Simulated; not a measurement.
The calculation used DFT PBE, scalar-relativistic, plane waves, PAW. All cells share a 420 eV cutoff and Γ-centred k meshes spaced at most about 0.3 Å⁻¹ (about 0.25 or finer for metals, 2π included). No spin polarisation.

Each guess is relaxed in cell and atoms at zero pressure, on a coarse mesh first where it starts far from rest and then on a converged one. The steps can't lower the symmetry of the start, but it can rise. Energies are static (0 K, no zero-point motion).

This guess for InSb isn't its lowest structure:

```
In Sb
1.0
     3.76233    0.00000    0.00000
    -1.88117    3.25828    0.00000
     0.00000    0.00000    3.67185
In Sb
1 1
Cartesian
  1.8812 1.0861 1.8359
  0.0000 0.0000 0.0000
```

Question: What does it relax into?

Answer: P-6m2 at 22.5 Å³/atom → P-6m2 (tungsten carbide type) at 30.2 Å³/atom. Conventional cell: a = 4.297 Å, c = 3.773 Å. Around In lie 6 Sb at 3.12 Å; Sb has 6 In at 3.12 Å.

```yaml
crystal:
  lattice:
    - [4.29678, 0.00000, 0.00000]
    - [-2.14839, 3.72112, 0.00000]
    - [0.00000, 0.00000, 3.77336]
  atoms:
    - { symbol: In, position: [0.66667, 0.33333, 0.50000] }
    - { symbol: Sb, position: [0.00000, 0.00000, 0.00000] }
```

Question: Compare it with the lowest InSb structure at this level.

Answer: It lies 203 meV/atom above the lowest of the 15 forms computed, a structure that the Crystallography Open Database (COD) lists, of the zinc blende type. Space group F-43m (No. 216), cubic, a = 6.635 Å. In is surrounded by 4 Sb at 2.87 Å; Sb has 4 In at 2.87 Å. That form has 36.5 Å³/atom and no gap on its mesh, nor has the guess's end. Counting Sb atoms around In (those within 1.25 times the shortest such distance or 1.15 times the sum of covalent radii), the guess's end has In 6 and the lowest form has In 4.

Spin–orbit coupling, which can matter for Sb, is left out. The zero gap of F-43m may come from the functional, which often closes small gaps. Some types were kept out of the candidates beforehand, so the set may lack a known form.
